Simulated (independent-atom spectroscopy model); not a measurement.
Peak areas are calculated for a homogeneous solid (computed cross sections, dipole angular factors, TPP-2M paths, tabulated binding energies of the elements, no chemical shifts). The TPP-2M gap parameter is set to 0, which shortens the paths if the solid is an insulator. At this photon energy non-dipole terms are ignored and TPP-2M is extrapolated. Listed are full shells bound by more than 14 eV, with kinetic energy above 150 eV and area above 1 % of the strongest (a doublet is listed only if both partners pass the cuts on binding and kinetic energy, and then whole if its stronger partner passes 1 %); Auger lines and the 2s levels of N, O and F are left out, and shallow levels are bands in real solids. Conditions: photon energy 9251.7 eV, 54.7° between source and analyser; density 3.882 g/cm³.

**Question.** Which composition gives this spectrum?

```tsv
binding energy (eV)	relative intensity
89.9	1.8
92.6	1.3
117.8	1.2
178.6	6.5
192.0	3.8
253.5	5.1
780.5	9.1
795.7	6.7
1063.0	29.0
1137.0	16.8
1293.0	19.8
1559.0	17.2
5247.0	100.0
5624.0	54.7
5989.0	42.9
```

In this model the signal per atom, relative to the largest, is 1.00 for the peak at 5247.0, 0.121 for the peak at 1559.0.

A. Ba₇Al₁₀
B. BaAl₄
C. BaAl₂
D. Ba₇Al₁₃

**Answer.** A. Assignments: 89.9 Ba 4d5/2, 92.6 Ba 4d3/2, 117.8 Al 2s, 178.6 Ba 4p3/2, 192.0 Ba 4p1/2, 253.5 Ba 4s, 780.5 Ba 3d5/2, 795.7 Ba 3d3/2, 1063.0 Ba 3p3/2, 1137.0 Ba 3p1/2, 1293.0 Ba 3s, 1559.0 Al 1s, 5247.0 Ba 2p3/2, 5624.0 Ba 2p1/2, 5989.0 Ba 2s. Intensity over signal per atom gives Ba 100.0/1.00 ≈ 100, Al 17.2/0.121 ≈ 140, in the ratio 7 : 10.
